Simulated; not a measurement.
# TiPd: the effect of functional

The system is TiPd.

```xyz
2
Lattice="2.7572 0.0000 0.0000 0.0000 2.7572 0.0000 0.0000 0.0000 3.7868" Properties=species:S:1:pos:R:3 pbc="T T T"
Pd    1.3786    1.3786    1.8934
Ti    0.0000    0.0000    0.0000
```

The cell comes from a database or a generator and needn't be the stable form of this composition.

The cell isn't the ideal one: volume scaled by 0.94.

Alike in all runs:

* Program: an electronic-structure code
* Task: single point
* Potentials or basis: all-electron LAPW, scalar-relativistic
* Cutoff: 265 eV (chosen from the basis error)
* Basis error allowed: 0.001 eV/atom
* k mesh: 9 × 9 × 7
* Occupations: fermi-dirac, width 0.05 eV
* Spin: no spin polarisation

```csv
functional,pressure (GPa)
LDA,1.6
PBEsol,?
r2SCAN,11.8
```

Task: What does the run with functional PBEsol give?

Result: Pressure 7.3 GPa.

Runs at the PBE level aren't shown here.

Wall-clock times with 2 atoms in the input: LDA single point, 22 s; PBEsol single point, 27 s; r2SCAN single point, 29 s. They ran on one thread of Intel Xeon at 2.7 GHz. Each time covers all that its run computed. The hosts were shared, so the times are rough. The program was a development build.
